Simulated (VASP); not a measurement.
This VASP 6.6.1 run on TaRu needs a look.

File INCAR:

```
SYSTEM = TaRu
PREC = Accurate ; ENCUT = 520
EDIFF = 1E-6 ; ISMEAR = 1
SIGMA = 0.1 ; LREAL = .False.
LASPH = .True. ; NELM = 95
ALGO = Fast ; ISIF = 2
LWAVE = .False. ; LCHARG = .False.
GGA = PE ; IVDW = 11
```

Contents of KPOINTS:

```
regular mesh
0
Gamma
  1 1 1
  0 0 0
```

Contents of POSCAR:

```
TaRu
1.0
    3.1870000000      0.0000000000      0.0000000000
    0.0000000000      3.1870000000      0.0000000000
    0.0000000000      0.0000000000      3.1870000000
Ta Ru
1 1
Direct
    0.5000000000      0.5000000000      0.5000000000
    0.0000000000      0.0000000000      0.0000000000
```

Potentials or basis: VASP PAW PBE potentials, release 64 (Ta_pv, Ru_pv).

Command:

```bash
$ cat potpaw_PBE.64/Ta_pv/POTCAR potpaw_PBE.64/Ru_pv/POTCAR > POTCAR
$ mpirun -np 1 vasp_std > vasp.out
```

OUTCAR:

```text
SYSTEM = TaRu
   PREC = Accurate
   ENCUT = 520
   EDIFF = 1E-6
   ISMEAR = 1
   LREAL = .False.
   LASPH = .True.
   NELM = 95
   ISIF = 2
   GGA = PE
   IVDW = 11
 IVDW          = 11

 ion  position               nearest neighbor table
   1  0.500  0.500  0.500-   2 2.76   2 2.76   2 2.76   2 2.76   2 2.76   2 2.76   2 2.76   2 2.76

   2  0.000  0.000  0.000-   1 2.76   1 2.76   1 2.76   1 2.76   1 2.76   1 2.76   1 2.76   1 2.76

  LATTYP: Found a simple cubic cell.
 ALAT       =     3.1870000000

[... 170 lines left out ...]
 Edisp (eV)   -1.13368

 E8    (eV) :    -0.6869

  FORCE on cell =-STRESS in cart. coord.  units (eV):
  Direction    XX          YY          ZZ          XY          YZ          ZX
  --------------------------------------------------------------------------------------
  -------------------------------------------------------------------------------------
  Total      -9.26406    -9.26406    -9.26406     0.00000     0.00000     0.00000
  in kB    -458.52805  -458.52805  -458.52805     0.00000     0.00000     0.00000
  external pressure =     -458.53 kB  Pullay stress =        0.00 kB

 VOLUME and BASIS-vectors are now :
 -----------------------------------------------------------------------------
  energy-cutoff  :      520.00
  volume of cell :       32.37
      direct lattice vectors                 reciprocal lattice vectors
     3.187000000  0.000000000  0.000000000     0.313774710  0.000000000  0.000000000
     0.000000000  3.187000000  0.000000000     0.000000000  0.313774710  0.000000000
     0.000000000  0.000000000  3.187000000     0.000000000  0.000000000  0.313774710

 POSITION                                       TOTAL-FORCE (eV/Angst)
 -----------------------------------------------------------------------------------
      1.59350      1.59350      1.59350         0.000000      0.000000      0.000000
      0.00000      0.00000      0.00000         0.000000      0.000000      0.000000
 -----------------------------------------------------------------------------------
    total drift:                                0.000000      0.000000     -0.000000

  FREE ENERGIE OF THE ION-ELECTRON SYSTEM (eV)
  ---------------------------------------------------
  free  energy   TOTEN  =       -29.8758609489 eV

  energy  without entropy=      -29.8345995175  energy(sigma->0) =      -29.86210714
```

On the terminal:

```text
POSCAR found type information on POSCAR TaRu
 POSCAR found :  2 types and       2 ions
 scaLAPACK will be used
 LDA part: xc-table for (Slater+PW92), standard interpolation
 POSCAR, INCAR and KPOINTS ok, starting setup
 FFT: planning ... GRIDC
 FFT: planning ... GRID_SOFT
 FFT: planning ... GRID
 WAVECAR not read
 entering main loop
```

Q: How did it end, and where is the flaw?

A: The calculation finished and met its thresholds. The input holds a flaw that was put in on purpose: one k point for a small cell (k = 1 × 1 × 1). The program doesn't stop on it, so the numbers can't be trusted though the run ends normally.

Cost: the PBE+D3 single point behind this (2 atoms in its input) needed 4.8 s (wall time) on one MPI rank of Intel Xeon Platinum 8488C (Sapphire Rapids). The host was shared with other jobs.
